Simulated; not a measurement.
A plane-wave DFT run (scalar-relativistic PAW potentials unless the input names others): input and command.

```yaml
crystal:
  lattice:
    - [4.4142098582, 0.0, 0.0]
    - [-2.2071049291, 3.8228178748, 0.0]
    - [0.0, 0.0, 5.6698097439]
  atoms:
    - { symbol: Sn, position: [0.3333333333, 0.6666666667, 0.25] }
    - { symbol: Sn, position: [0.6666666667, 0.3333333333, 0.75] }
    - { symbol: Au, position: [0.0, 0.0, 0.0] }
    - { symbol: Au, position: [0.0, 0.0, 0.5] }
basis:
  ecutwfc: "120 eV"
kpoints:
  mp_grid: { grid: [12, 12, 8] }
hamiltonian:
  xc: lda
scf:
  occupations: { method: gaussian, width: 0.1 }
  max_iter: 100
output:
  forces: true
  eigenvalues: true
  stress: true
relax:
  adjacent_minimum: "off"
  f_tol: 0.005
  max_steps: 50
  cell: { stress_tol: 0.05 }
```

```bash
dft run input.yaml --threads 1 --pin off --max-ram 2560MiB --backend cpu --events-out ev --progress --plain --runs-dir out
```

Abridged log:
```
Basis set: ecut = 120 eV, 287 PW (Γ)
Bands: 40, of which v1, the nominal top of the filled ones, is band 33 counted from 1 (32 counted from 0)
Symmetry: 24 space group operations
k-points: 95 of 1152
SCF iter   1: F=—  HF=-37135.871415 eV  |F-HF|=—  |Δ(HF+E_count)|=         —  Δρ=5.98e-1  dr2=2.79e2  ethr=1.77e-3  ⟨swp⟩=6.1  Hψ=14553  notcnv=0  defer=8
SCF iter   2: F=—  HF=-37008.686916 eV  |F-HF|=—  |Δ(HF+E_count)|=    1.27e2  Δρ=2.26e-1  dr2=5.30e1  ethr=1.77e-3  ⟨swp⟩=5.7  Hψ=14809  notcnv=0  defer=184
SCF iter   3: F=—  HF=-36977.004020 eV  |F-HF|=—  |Δ(HF+E_count)|=    3.17e1  Δρ=3.67e-2  dr2=1.79e0  ethr=1.77e-3  ⟨swp⟩=4.8  Hψ=10837  notcnv=0  defer=177
SCF iter   4: F=—  HF=-36976.327678 eV  |F-HF|=—  |Δ(HF+E_count)|=   6.76e-1  Δρ=7.18e-3  dr2=8.30e-2  ethr=1.77e-3  ⟨swp⟩=2.1  Hψ=6316  notcnv=0  defer=180
SCF iter   5: F=—  HF=-36976.296340 eV  |F-HF|=—  |Δ(HF+E_count)|=   3.13e-2  Δρ=1.92e-3  dr2=6.80e-3  ethr=1.26e-4  ⟨swp⟩=2.0  Hψ=6386  notcnv=0  defer=179
SCF iter   6: F=—  HF=-36976.293989 eV  |F-HF|=—  |Δ(HF+E_count)|=   2.35e-3  Δρ=1.59e-4  dr2=3.96e-5  ethr=1.03e-5  ⟨swp⟩=2.0  Hψ=4822  notcnv=0  defer=179
SCF iter   7: F=—  HF=-36976.293989 eV  |F-HF|=—  |Δ(HF+E_count)|=   3.30e-7  Δρ=3.05e-5  dr2=1.48e-6  ethr=6.00e-8  ⟨swp⟩=2.2  Hψ=5768  notcnv=0  defer=179
SCF iter   8: F=—  HF=-36976.293989 eV  |F-HF|=—  |Δ(HF+E_count)|=   4.97e-7  Δρ=7.31e-6  dr2=1.21e-7  ethr=1.52e-10  ⟨swp⟩=10.3  Hψ=16867  notcnv=0
   ...
SCF iter   1: F=—  HF=-36973.307718 eV  |F-HF|=—  |Δ(HF+E_count)|=         —  Δρ=1.93e-3  dr2=1.96e-3  ethr=3.01e-6  ⟨swp⟩=1.0  Hψ=12248  notcnv=0
SCF iter   2: F=—  HF=-36973.306862 eV  |F-HF|=—  |Δ(HF+E_count)|=   8.57e-4  Δρ=4.53e-4  dr2=1.90e-4  ethr=2.96e-6  ⟨swp⟩=2.0  Hψ=6191  notcnv=0
SCF iter   3: F=—  HF=-36973.306718 eV  |F-HF|=—  |Δ(HF+E_count)|=   1.44e-4  Δρ=3.75e-5  dr2=7.33e-7  ethr=2.88e-7  ⟨swp⟩=2.0  Hψ=6188  notcnv=0
SCF iter   4: F=-36973.306717 eV  HF=-36973.306717 eV  |F-HF|=1.37e-9  |Δ(HF+E_count)|=   2.68e-7  Δρ=2.67e-6  dr2=4.56e-9  ethr=6.06e-10  ⟨swp⟩=4.5  Hψ=12742  notcnv=0
SCF 49 converged in 4 iterations: F = -36973.306717 eV  dr2 = 4.56e-9
relax step  49: F+E_penalty+E_count = -36973.30671727 eV  Δ(F+E_penalty+E_count) = +3.457e0 eV  max|allowed force component| = 3.701e-17 eV/Å  Δτ_max = 0.0000 Å  P = +0.542 GPa  Ω = 101.274 Å³  energy of the carried Pulay correction = -3.466e0 eV  (4 SCF iters, dr2 threshold 4.00e-7 eV, accepted)
Crystal: 4 atoms, lattice volume = 101.287 Å³
SCF iter   1: F=—  HF=-36973.139552 eV  |F-HF|=—  |Δ(HF+E_count)|=         —  Δρ=8.98e-5  dr2=4.27e-6  ethr=6.55e-9  ⟨swp⟩=1.0  Hψ=12240  notcnv=0
SCF iter   2: F=—  HF=-36973.139550 eV  |F-HF|=—  |Δ(HF+E_count)|=   1.88e-6  Δρ=2.17e-5  dr2=4.48e-7  ethr=6.47e-9  ⟨swp⟩=2.0  Hψ=6191  notcnv=0
SCF iter   3: F=—  HF=-36973.139550 eV  |F-HF|=—  |Δ(HF+E_count)|=   2.82e-7  Δρ=1.81e-6  dr2=1.69e-9  ethr=6.78e-10  ⟨swp⟩=2.0  Hψ=6181  notcnv=0
SCF iter   4: F=-36973.139550 eV  HF=-36973.139550 eV  |F-HF|=7.28e-12  |Δ(HF+E_count)|=  6.04e-10  Δρ=1.39e-7  dr2=1.43e-11  ethr=1.00e-12  ⟨swp⟩=4.0  Hψ=11917  notcnv=0
SCF 50 converged in 4 iterations: F = -36973.139550 eV  dr2 = 1.43e-11
relax step  50: F+E_penalty+E_count = -36973.13955005 eV  Δ(F+E_penalty+E_count) = +1.672e-1 eV  max|allowed force component| = 1.821e-17 eV/Å  Δτ_max = 0.0000 Å  P = +0.146 GPa  Ω = 101.287 Å³  energy of the carried Pulay correction = -3.633e0 eV  (4 SCF iters, accepted)
Step failed. What follows is not a result of the run: it is the report of the last solve that finished, which converged after 4 SCF iterations.
Free energy (F): -36973.139550 eV
Harris-Foulkes:  -36973.139550 eV  (|F-HF|=7.28e-12)
Internal energy: -36973.132555 eV  (E = F + TS)
E sigma→0 (E₀):  -36973.136052 eV
Entropy (-TS):   -0.006995 eV (-1.749 meV/atom)
Fermi energy:    12.743300 eV
--- Forces (eV/Å), atoms counted from 1 ---
  atom   1  Sn     0.00000000     0.00000000     0.00000000
  atom   2  Sn     0.00000000     0.00000000     0.00000000
  atom   3  Au     0.00000000     0.00000000     0.00000000
  atom   4  Au     0.00000000     0.00000000     0.00000000
--- Stress (GPa, compression-positive) ---
    -2134.126715       0.000000       0.000000
        0.000000   -2134.126715       0.000000
        0.000000       0.000000   -2105.879447
  P = ⅓ Tr σ = -2124.7110 GPa (-21247.110 kbar)
End of that report.
this run last wrote the structure of step 50 to <dir>
Error: variable-cell relaxation did not converge after 50 `relax_step` rows, as none of its last 14 fresh-basis SCF(s) at a relaxed cell met both thresholds with a finite energy. The last misses `relax.cell.stress_tol`: largest allowed force component 3.47e-17 eV/Å (`relax.f_tol` 5.00e-3 eV/Å), stress off the target on the free part of the cell 1.03e1 GPa (`relax.cell.stress_tol` 5.00e-2 GPa), F+E_penalty+E_count -36976.76393301 eV. The closest is row 48, whose structure comes with this error. Larger ratio of force or stress to its threshold at each such SCF whose figures are numbers: 398.790, ...
  cell:  # Å, volume = 101.0145 Å³
    - [4.54423336, 0.0, 0.0]
    - [-2.27211668, 3.93542153, 0.0]
    - [0.0, 0.0, 5.64848086]
  atoms:
    - { symbol: Sn, position: [0.33333333, 0.66666666, 0.25] }
    - { symbol: Sn, position: [0.66666666, 0.33333333, 0.75] }
    - { symbol: Au, position: [0.0, 0.0, 0.0] }
    - { symbol: Au, position: [0.0, 0.0, 0.5] }
```

Task: Find the fault.

Result: The fault is a cutoff far too low (basis.ecutwfc: 420 → "120 eV", the first being the value of the sound run). Setting it back cures it. The log, from which this was withheld above, says: «Warning: basis.ecutwfc = 120 eV is below the records' recommended 420 eV, and the density's cutoff is lower with it unless basis.ecutrho_ratio is high enough to keep the records' density cutoff: compare with a run at a higher cutoff» The run stopped without converging. A reference run from the same start on usual settings converged, and the end of its own relaxation has pressure -0.02 GPa, largest force 0.000 eV/Å, no gap on the mesh.

It took 2.7 min on 1 thread of AMD EPYC 7R43 64-Core Processor (Zen 3), with other jobs on the host, peak memory 0.39 GiB.